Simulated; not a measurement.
## Electric field gradients in TaRu

All numbers below come from DFT PBE, scalar-relativistic, plane waves, PAW. Cutoff 420 eV, 14×14×12 k-points (Γ-centred), Fermi-Dirac smearing of 0.15 eV. No spin polarisation.

Relaxed structure:
```xyz
2
Lattice="3.0610 0.0000 0.0000 0.0000 3.0610 0.0000 0.0000 0.0000 3.4172" Properties=species:S:1:pos:R:3 pbc="T T T"
Ta    1.5305    1.5305    1.7086
Ru    0.0000    0.0000    0.0000
```

In a metal these results depend on the k mesh and the smearing. Spin–orbit coupling is left out, which matters for gradients at heavy nuclei.

**Question.** Give V_zz (10²¹ V/m²) and the asymmetry η at each distinct site.

**Answer.**
```tsv
atom	V_zz	η
Ta (atom 1)	2.21	0.00
Ru (atom 2)	2.14	0.00
```

A run of the PBE single point behind this (2 atoms in its input) took 7 s of wall time on one thread of Arm Neoverse V2, with a peak memory of 0.46 GiB. The host was shared with other jobs. The program was a development build.
